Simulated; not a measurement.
Theory: DFT, PBE, PAW with the program's default frozen-core files, scalar-relativistic.

Each compound is held at the geometry listed; prototypes and MP cells needn't be known phases (conventional cell, sites, settings):

KCl: Pm-3m, a = 3.63 Å, b = 3.63 Å, c = 3.63 Å, α = 90.00°, β = 90.00°, γ = 90.00°; K 1a (0.000 0.000 0.000), Cl 1b (0.500 0.500 0.500); COD 1000050, reported; 7×7×7 k mesh, smearing 0.02 eV, no spin
MgCl2: R-3m, a = 3.60 Å, b = 3.60 Å, c = 17.59 Å, α = 90.00°, β = 90.00°, γ = 120.00°; Mg 3a (0.000 0.000 0.000), Cl 6c (0.333 0.667 0.917); COD 9009129, reported, may be off; 9×9×9 k mesh, smearing 0.02 eV, no spin
CdCl2: R-3m, a = 3.85 Å, b = 3.85 Å, c = 17.46 Å, α = 90.00°, β = 90.00°, γ = 120.00°; Cd 3a (0.000 0.000 0.000), Cl 6c (0.000 0.000 0.750); COD 1011332, reported, may be off; 9×9×9 k mesh, smearing 0.01 eV, no spin
FeCl2: R-3m, a = 3.58 Å, b = 3.58 Å, c = 17.54 Å, α = 90.00°, β = 90.00°, γ = 120.00°; Fe 3a (0.000 0.000 0.000), Cl 6c (0.333 0.667 0.917); COD 9009128, reported, may be off; 11×11×11 k mesh, smearing 0.05 eV, cell moment 4.0 μB from parallel starts
CsCl: Pm-3m, a = 4.12 Å, b = 4.12 Å, c = 4.12 Å, α = 90.00°, β = 90.00°, γ = 90.00°; Cs 1a (0.000 0.000 0.000), Cl 1b (0.500 0.500 0.500); COD 9008789, reported; 6×6×6 k mesh, smearing 0.03 eV, no spin
NiCl2: R-3m, a = 3.48 Å, b = 3.48 Å, c = 17.40 Å, α = 90.00°, β = 90.00°, γ = 120.00°; Ni 3a (0.000 0.000 0.000), Cl 6c (0.000 0.000 0.255); COD 2310380, reported; 12×12×12 k mesh, smearing 0.08 eV, cell moment 2.0 μB from parallel starts
AgCl: Cmcm, a = 3.74 Å, b = 11.11 Å, c = 3.92 Å, α = 90.00°, β = 90.00°, γ = 90.00°; Ag 4c (0.000 0.603 0.750), Cl 4c (0.500 0.635 0.250); MP-relaxed cell mp-570858; 9×9×8 k mesh, smearing 0.03 eV, no spin

Semilocal functionals give too small gaps and can close them; gaps under 0.4 eV may also close off the mesh.

Spin–orbit coupling is left out, though it moves levels of the heavy atoms by tenths of an eV or more.

The table gives the Bader charge on Cl.

| compound | charge | gap |
| --- | --- | --- |
| KCl (Pm-3m) | -0.82 e | 5.58 eV |
| MgCl2 (R-3m) | -0.85 e | 5.39 eV |
| CdCl2 (R-3m) | -0.57 e | 3.41 eV |
| FeCl2 (R-3m) | ? | none |
| CsCl (Pm-3m) | -0.83 e | 5.27 eV |
| NiCl2 (R-3m) | ? | 1.09 eV |
| AgCl (Cmcm) | -0.55 e | 0.46 eV |

(1) What belongs in the row "NiCl2 (R-3m)", column "charge"?

(2) Give the missing entry: row "FeCl2 (R-3m)", column "charge".

## Answers

(1) -0.49 e.

(2) -0.61 e.

Run times: 7 timed runs behind this (inputs of 2 to 4 atoms) took 7.6 to 76 s of wall time each (median 37 s), on one thread of Arm Neoverse V2 (where recorded). Some hosts were shared, and the program was a development build.
